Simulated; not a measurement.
Runs of the program on Bi2Te2Se. Symmetry: R-3m, No. 166, trigonal system. The conventional cell has a = 4.322 Å, b = 4.322 Å, c = 31.757 Å, α = 90.00°, β = 90.00°, γ = 120.00°. Bi (site symmetry 3m) has 3 Te at 3.05 Å and 3 Se at 3.11 Å as nearest neighbours. Te (site symmetry 3m) is surrounded by 3 Bi at 3.05 Å. Se (site symmetry -3m) has 6 Bi at 3.11 Å as nearest neighbours. The cell is a database's computed one.

| task | level | spin | cell | k mesh | cutoff (eV) | smearing | points for each segment of the path | gap on the mesh (eV) | pressure (GPa) | relaxed volume (Å³/atom) | largest force (eV/Å) |
| --- | --- | --- | --- | --- | --- | --- | --- | --- | --- | --- | --- |
| relaxation of cell and atoms | PBEsol+D4 | off | relaxed | 7 × 7 × 7 | 420 | fermi-dirac 0.05 eV | - | - | 0.0 | 30.59 | - |
| relaxation of cell and atoms | RPBE+D4 | off | relaxed | 7 × 7 × 7 | 420 | fermi-dirac 0.05 eV | - | - | 0.0 | 31.03 | - |
| relaxation of cell and atoms | PBEsol+D3(BJ) | off | relaxed | 7 × 7 × 7 | 420 | fermi-dirac 0.05 eV | - | 0.09 | 0.0 | 29.99 | - |
| single point | PBE | off | as given | 7 × 7 × 7 | 420 | gaussian 0.012 eV | - | (c) | 0.9 | - | 0.14 |
| relaxation of cell and atoms | PBEsol | off | relaxed | 7 × 7 × 7 | 420 | fermi-dirac 0.05 eV | - | - | 0.0 | (b) | - |
| band structure | LDA | off | as given | 7 × 7 × 7 | 420 | fermi-dirac 0.05 eV | 14 | (a) | -2.6 | - | 0.14 |
| band structure | LDA | SOC, no magnetisation | as given | 5 × 5 × 5 | 420 | fermi-dirac 0.05 eV | 14 | 0.16 | -2.3 | - | 0.06 |
| band structure | r2SCAN | off | as given | 7 × 7 × 7 | 500 | fermi-dirac 0.05 eV | 14 | 0.73 | 0.0 | - | 0.06 |

Alike in all rows: potentials or basis built-in PAW.

**Question.** Estimate the missing entries.

**Answer.** (a) 0.37; (b) 31.67; (c) 0.47.

Caveats: the PAW data sets come from PBE, with cores solved anew for the run's functional, which leaves a small shift of forces and pressure (some runs); the plane-wave basis is chosen anew once the cell has moved, so the energies of steps on either side of that aren't comparable (some runs); spin-orbit coupling is left out, which as a rule narrows the gap of such compounds by several tenths of an eV (some runs); spin-orbit coupling is left out, which moves the levels of the heavy elements (some runs); odd divisions of the mesh miss points on the zone boundary, where band edges often lie, so the gap on the mesh can be too wide (some runs).

A k mesh can miss the band edges, and rows without SOC leave out spin-orbit coupling on Bi, Se, Te.

Cost: 8 timed runs behind this (inputs of 5 atoms) needed 19 s to 6.6 min of wall time each (median 1.7 min), on 2 threads of Intel Xeon at 2.5 GHz (Skylake/Cascade Lake). Among them: PBE single point, 19 s; LDA band structure, 39 s; PBEsol cell relaxation, 1.7 min; RPBE+D4 cell relaxation, 1.8 min; PBEsol+D3(BJ) cell relaxation, 2.9 min; LDA band structure with spin-orbit coupling, 6.6 min. Launch command: `dft run input.yaml --threads 2 --pin off --max-ram 5632MiB --backend cpu --events-out ev --progress --plain --runs-dir out`. The times give a sense of scale, and aren't a controlled comparison. The hosts were shared, and the program was a development build.
